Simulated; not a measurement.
**K2La2Ti3O10 — coordination and ¹⁷O quadrupole coupling**

Cell: a Materials Project structure (computed, not necessarily an observed phase), atoms as given.

```cif
data_K2La2Ti3O10
_symmetry_space_group_name_H-M 'I4/mmm'
_symmetry_Int_Tables_number 139
_cell_length_a 3.9112
_cell_length_b 3.9112
_cell_length_c 30.0576
_cell_angle_alpha 90.000
_cell_angle_beta 90.000
_cell_angle_gamma 90.000
loop_
_atom_site_label
_atom_site_type_symbol
_atom_site_symmetry_multiplicity
_atom_site_Wyckoff_symbol
_atom_site_fract_x
_atom_site_fract_y
_atom_site_fract_z
K K 4 e 0.0000 0.0000 0.2923
La La 4 e 0.0000 0.0000 0.4284
Ti5 Ti 4 e 0.0000 0.0000 0.1399
Ti7 Ti 2 a 0.0000 0.0000 0.0000
O8 O 4 e 0.0000 0.0000 0.8014
O10 O 8 g 0.5000 0.0000 0.3735
O14 O 4 e 0.0000 0.0000 0.9358
O15 O 4 c 0.5000 0.0000 0.0000
```

One atom of each set is listed; the run and its k-mesh use a cell of 17 atoms with edges of 15.28, 15.28, 15.28 Å.

Level of theory: DFT, PBE, plane waves and PAW, scalar-relativistic, 420 eV cutoff, Γ-centred 7×7×7 k-points, Fermi–Dirac smearing 0.02 eV.

Q(¹⁷O) = -25.58 mb.

Question: Order the O environments from the weakest to the strongest quadrupole coupling.
A. O14: 2 Ti at 1.93–2.27 Å, angle 180°; also 4 La at 2.77 Å
B. O8: 1 Ti at 1.76 Å; also 5 K at 2.78–2.82 Å
C. O15: 2 Ti at 1.96 Å, angle 180°; also 4 La at 2.91 Å
D. O10: 2 Ti at 2.00 Å, angle 157°; also 2 La at 2.56 Å, 2 K at 3.13 Å

Answer: C (0.246 MHz, η = 0.04), A (0.503 MHz, η = 0.00), B (1.07 MHz, η = 0.00), D (1.26 MHz, η = 0.94).

An axis of threefold or higher order runs through O14 and O8, so V_zz lies along it and η is zero. Like point charges on the first shell alone (each adding as 1/d³) would give another order (O8 < O14 < O10 < O15): the covalent part of each bond and the atoms beyond the first shell count as well.

Run time: the run behind this (17 atoms in its input) took 70 s on one thread of Arm Neoverse V2. Launch command: `dft run input.yaml --threads 1 --pin off --max-ram 2560MiB --backend cpu --events-out ev --progress --plain --runs-dir out`. The host was shared, so the time is rough. The program was a development build.
